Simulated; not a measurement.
# Will Al and In mix in Al$_{3}$GaN$_{4}$?

All numbers below come from DFT PBEsol, scalar-relativistic, plane waves, PAW. Run with 420 eV cutoff, 8×8×8 k-mesh, Gaussian smearing of 0.10 eV, no spin polarisation.

Reference structure (relaxed):

```xyz
16
Lattice="-5.0434 3.1301 -0.0001 5.0434 3.1301 0.0001 0.0032 -3.1301 -5.4180" Properties=species:S:1:pos:R:3 pbc="T T T"
Al   -2.5178    1.5650   -4.5115
Al    2.5256    1.5650   -4.5113
Al    0.0052    4.6951   -0.8950
Al    0.0052    1.5650   -0.8950
Al    0.0077    3.1301   -3.6209
Al    0.0077    0.0000   -3.6209
Ga    2.5199    3.1301   -1.8085
Ga   -2.5235    3.1301   -1.8086
N     0.5618    3.1301   -1.8078
N     0.5618    0.0000   -1.8078
N     0.6203   -1.5650   -4.5123
N     0.6203    1.5650   -4.5123
N    -1.8901    1.5650   -0.8659
N     3.1533    1.5650   -0.8658
N    -1.8982    0.0000   -3.6502
N     3.1452    0.0000   -3.6501
```

In takes some of the 6 Al sites (atoms counted from 1 above); cell and atoms relax within the symmetry of each ordered start. Mixing energies are taken at zero smearing, per mixed site, over the two end members in this structure (Pm (6); 10.69 and 14.37 Å³/atom), which needn't be the usual structure of either. The Al sites are of 3 kinds that symmetry doesn't relate, so one Ω for all of them is rough.

The lowest cell of each fraction:

```tsv
x(In)	sites with In	ΔH (meV/site)
0.333	5 6	86.7
0.500	1 4 6	125.5
0.667	2 4 5 6	112.4
0.833	1 3 4 5 6	103.6
```

Read these as a regular solution, ΔH = Ω x(1 − x). What Ω does each fraction give, and does one Ω describe them?

```
x(In) x(1 − x)  Ω (meV) ideal entropy (k_B/site)
0.333    0.2222      390                     0.637
0.500    0.2500      502                     0.693
0.667    0.2222      506                     0.637
0.833    0.1389      746                     0.451
```

A least-squares fit gives Ω = 498 meV. The values spread by 356 meV, so the parabola is a rough summary: ordered cells differ in their arrangement as well as their fraction, and the curve can be lopsided.

What does that say about mixing at finite temperature?

Ω > 0 means a miscibility gap at low temperature. With ideal entropy the free energy Ωx(1 − x) + k_BT[x ln x + (1 − x) ln(1 − x)] loses its double well at T_c = Ω/2k_B = 2890 K. At 1000 K the spinodal, x(1 − x) = k_BT/2Ω, lies at x = 0.10 and 0.90. The end members differ by 10.4 % in mean lattice spacing, so strain energy is a likely large part of Ω. The estimate takes small ordered cells for a random alloy and leaves out vibrations, short-range order, melting and other structures, so it gives a scale, not a phase diagram.

Cost: 7 runs of about 55 core-minutes in all, on AMD EPYC 9R45 (Zen 5) (shared hosts).